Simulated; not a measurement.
# MgPd$_{3}$ (Pm-3m): electronic heat capacity and spin susceptibility from the density of states

Method: DFT PBE, scalar-relativistic, plane waves, PAW.

Plane waves to 420 eV, a k mesh through Γ of 10×10×10 on the computed 4-atom cell and Gaussian smearing (0.10 eV); no spin polarisation.

Relaxed cell: Pm-3m, a = 3.970 Å, b = 3.970 Å, c = 3.970 Å, α = 90.00°, β = 90.00°, γ = 90.00°, 4 atoms in the primitive cell. Whether it is the stable form of this composition wasn't checked.

The density of states at the Fermi level is 4.014 states/eV in the cell of 4 atoms (1 formula unit; both spins, tetrahedra on a 15×15×15 mesh).

Q: What Sommerfeld coefficient and Pauli susceptibility does this give?

A: Per formula unit N(E_F) = 4.014 states/eV. γ = (π²/3) k_B² N(E_F) N_A = 2.357 mJ/(mol K²) per state/eV, so γ = 9.5 mJ/(mol K²), a mole of formula units. χ_P = μ_B² N(E_F) N_A = 3.23×10⁻⁵ emu/mol per state/eV gives 13.0×10⁻⁵ emu/mol. This is the bare band result: a measured γ of the same phase is as a rule larger by a factor 1 + λ from phonons and spin fluctuations, the spin part of χ is larger by the Stoner factor, and a measured χ also holds orbital and core terms. N(E_F) at one energy is sensitive to the mesh where the density of states has sharp peaks.

Run time: the PBE single point behind this (4 atoms in its input) needed 18 s of wall time on one thread (processor not recorded). Command: `dft run input.yaml --threads 1 --pin off --max-ram 2560MiB --backend cpu --events-out ev --progress --plain --runs-dir out`. The program was a development build.
